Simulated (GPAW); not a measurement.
Wanted: an ASE script for a GPAW 26.7.0 run.

```
Task                : equation of state
Functional          : r2SCAN
Potentials or basis : GPAW PAW data sets (gpaw-data 1.2.1)
Cutoff              : 800 eV
Basis               : pw
k mesh              : 7 × 7 × 7
Occupations         : fermi-dirac, width 0.05 eV
Spin                : no spin polarisation
Maxiter             : 150
Eos scales          : [0.94, 0.96, 0.98, 1.0, 1.02, 1.04, 1.06]
```

The system is Mg2Ge.

```xyz
3
Lattice="0.0000 3.1890 3.1890 3.1890 0.0000 3.1890 3.1890 3.1890 0.0000" Properties=species:S:1:pos:R:3 pbc="T T T"
Ge    0.0000    0.0000    0.0000
Mg    4.7835    4.7835    4.7835
Mg    1.5945    1.5945    1.5945
```

These files were run (other wordings do the same):

run.py

```python
from ase import Atoms
from ase.eos import EquationOfState
from ase.io import Trajectory
from ase.units import GPa
from gpaw import GPAW, PW

atoms = Atoms(['Ge', 'Mg', 'Mg'],
              cell=[[0.0, 3.189, 3.189],
                    [3.189, 0.0, 3.189],
                    [3.189, 3.189, 0.0]],
              scaled_positions=[[0.0, 0.0, 0.0],
                                [0.75, 0.75, 0.75],
                                [0.25, 0.25, 0.25]],
              pbc=True)

traj = Trajectory('eos.traj', 'w')
volumes, energies = [], []
for x in [0.94, 0.96, 0.98, 1.0, 1.02, 1.04, 1.06]:
    a = atoms.copy()
    a.set_cell(atoms.cell * x**(1 / 3), scale_atoms=True)
    calc = GPAW(mode=PW(800),
                xc='MGGA_X_R2SCAN+MGGA_C_R2SCAN',
                kpts={'size': (7, 7, 7), 'gamma': True},
                occupations={'name': 'fermi-dirac', 'width': 0.05},
                nbands=22,
                convergence={'density': 1e-05, 'energy': 1e-05},
                maxiter=150,
                txt=f'eos-{x:.2f}.txt')
    a.calc = calc
    energies.append(a.get_potential_energy(force_consistent=True))
    volumes.append(a.get_volume())
    p = -a.get_stress()[:3].mean() / GPa
    calc.write(f'eos-{x:.2f}.gpw')
    traj.write(a)
    print(f'{x:.2f} {volumes[-1]:10.4f} A^3 {energies[-1]:14.6f} eV {p:9.3f} GPa', flush=True)

v0, e0, B = EquationOfState(volumes, energies, eos='birchmurnaghan').fit()
print(f'V0 = {v0:.4f} A^3, E0 = {e0:.6f} eV, B0 = {B / GPa:.2f} GPa')
```

Potentials or basis: GPAW PAW data sets (gpaw-data 1.2.1), pw.

Run with:

```console
$ OMP_NUM_THREADS=1 python run.py
```

Results of the run:

```json
{
  "Equilibrium volume": "21.61 Å³/atom (rough: see the caveat)",
  "Bulk modulus": "56 GPa (rough)"
}
```

Caveat: the PAW data sets were made with another functional, which shifts forces and pressure a little.

It took 8.5 min on 1 thread of AMD EPYC 7R43 64-Core Processor (Zen 3) (shared host), peak memory 0.67 GiB.
